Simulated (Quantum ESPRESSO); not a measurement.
## TiAu: equation of state with PBE

Crystal: TiAu.

```
Au Ti
1.0
     2.98648    0.00000    0.00000
    -1.49324    2.58636    0.00000
     0.00000    0.00000    4.55402
Au Ti
1 1
Direct
  0.33333 0.66667 0.50000
  0.00000 0.00000 0.00000
```

Measurements of this composition are mostly on another form, of space group No. 51.

- Program: Quantum ESPRESSO 7.5
- Task: equation of state
- Functional: PBE
- Potentials or basis: SSSP 1.3 efficiency PBE
- Cutoff: 816 eV
- Density cutoff: 5987 eV
- k mesh: 10 × 10 × 6
- Occupations: fermi-dirac, width 0.05 eV
- Spin: no spin polarisation
- Mixing beta: 0.5
- Most SCF iterations: 120
- SCF threshold: 4e-10 Ry

```yaml
Equilibrium_volume: 17.38 Å³/atom
Bulk_modulus_at_fixed_shape_and_positions: 131 GPa
Pressure_derivative_of_the_bulk_modulus: 4.9
```

Energy against volume, from the lowest point:
```
volume (Å³/atom)  energy (meV/atom)
          16.533              18.30
          16.884               5.70
          17.236               0.00
          17.588               0.42
          17.940               6.26
          18.291              16.90
          18.643              31.82
```

All runs of the series together: 5.2 min on 1 thread of Intel(R) Xeon(R) 6975P-C (Granite Rapids), with other jobs on the host.

Caveat: the cell was scaled at fixed shape and fractional positions, which overstates the stiffness of a crystal with free parameters, most of all of layers and chains. Spin-orbit coupling is left out, which matters for the levels of Au.
